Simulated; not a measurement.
TiRh:

```
CELL_PARAMETERS angstrom
3.11520 0.00000 0.00000
0.00000 3.11520 0.00000
0.00000 0.00000 3.11520
ATOMIC_POSITIONS crystal
Rh 0.00000 0.00000 0.00000
Ti 0.50000 0.50000 0.50000
```

The cell comes from a database or a generator and needn't be the stable form of this composition.

Base run:

| Quantity | Value |
| --- | --- |
| Program | unnamed code |
| Functional | PBEsol |
| Potentials or basis | all-electron LAPW, non-relativistic |
| Cutoff | 264 eV |
| Density cutoff | 1054 eV |
| Basis error allowed | 0.001 eV/atom |
| k mesh | 9 × 9 × 9 |
| Occupations | fermi-dirac, width 0.05 eV |
| Spin | no spin polarisation |

Its results: pressure -3.8 GPa.

Task: The run is repeated on the same cell with these changes: potentials or basis from all-electron LAPW, non-relativistic to all-electron PAW datasets made for the crystal. What comes out?

Result: Pressure -8.0 GPa.

Caveats: relativity is left out, which matters for the heavier elements (some runs).

Not every run made on this cell is shown here.

Run times: of two timed runs behind this (PBEsol band structure; inputs of 2 atoms), the shorter took 26 s of wall time and the longer 30 s, on one thread of Intel Xeon at 2.5 GHz (Skylake/Cascade Lake). The hosts were shared, and the program was a development build.
